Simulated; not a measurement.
Runs of the program on NiO2. It takes space group P-3m1 (No. 164, trigonal). The conventional cell has a = 2.799 Å, b = 2.799 Å, c = 4.618 Å, α = 90.00°, β = 90.00°, γ = 120.00°. Around Ni (site symmetry -3m) lie 6 O at 1.88 Å. Around O (site symmetry 3m) lie 3 Ni at 1.88 Å. The cell comes from a database or a generator and needn't be the stable form of this composition.

```csv
task,level,potentials or basis,spin,U,cell,cutoff (eV),smearing,hubbard projectors,double counting,points for each segment of the path,other keys,gap on the mesh (eV),pressure (GPa),moment (μB),largest force (eV/Å)
single point,LDA+U,built-in PAW,"collinear, ferromagnetic start",Ni d U = 4.5 eV,as given,420,cold 0.01 eV,ortho-atomic (the default),fll (the default),-,basis.ecutrho_ratio = 4; scf.initial_density.chi_scale = 0.3,1.31,-10.7,0.00,0.72
single point,PBE,built-in PAW,"collinear, ferromagnetic start",-,"atoms moved at random, drawn with an rms of 0.05 Å",420,fermi-dirac 0.05 eV,-,-,-,-,0.86,1.4,0.00,1.69
single point,PBE,built-in PAW,"collinear, ferromagnetic start",-,as given,420,fermi-dirac 0.05 eV,-,-,-,-,0.96,(a),0.00,0.04
electron localisation function,PBE+U,built-in PAW earlier set,"non-collinear, ferromagnetic start",Ni d U = 2 eV,as given,1080,cold 0.001 eV,ortho-atomic (the default),fll (the default),-,scf.occupations.method = cold; scf.occupations.width = 0.001,(b),3.1,0.00,(c)
single point,r2SCAN+D3(BJ)-ATM+U,NC,"collinear, random start",Ni d U = 5 eV,"atoms moved at random, drawn with an rms of 0.05 Å",1400,methfessel-paxton 0.05 eV,all-electron-atomic,fll (the default),-,-,1.54,-5.3,0.00,1.06
band structure,PBEsol+U,built-in PAW,"collinear, ferromagnetic start",Ni d U = 5 eV,"atoms moved at random, drawn with an rms of 0.1 Å",420,cold 0.01 eV,ortho-atomic (the default),fll,14,scf.occupations.method = cold; scf.occupations.width = 0.01; …,1.23,-3.7,0.00,1.99
```

Alike in all rows: k mesh 11 × 11 × 6.

Fill in the values left out.

(a) 2.9; (b) 1.32; (c) 0.03.

Caveats: the starting moments weren't kept; odd divisions of the mesh miss points on the zone boundary, where band edges often lie, so the gap on the mesh can be too wide (some runs); the magnetic or orbital state may not be the lowest (some runs); the PAW data sets come from PBE, with cores solved anew for the run's functional, which leaves a small shift of forces and pressure (some runs); the potentials were made for another functional, which shifts forces and pressure (some runs); the thresholds are loose for stress (some runs).

A k mesh can miss the band edges.

Run times: 6 timed runs behind this (inputs of 3 atoms) took 6.4 s to 26 min of wall time each (median 2.1 min), on 1 to 2 threads of Arm Neoverse N1 or Intel Xeon at 2.3 GHz. For example: LDA+U single point, 17 s on 2 threads; PBE single point (2 runs), 6.4 to 46 s each on one thread; PBEsol+U band structure, 3.4 min on 2 threads. Launch command of the longest: `dft run input.yaml --threads 2 --pin off --max-ram 5120MiB --backend cpu --events-out ev --progress --plain --runs-dir out`. The times give a sense of scale, and aren't a controlled comparison. The hosts were shared with other jobs. The program was a development build.
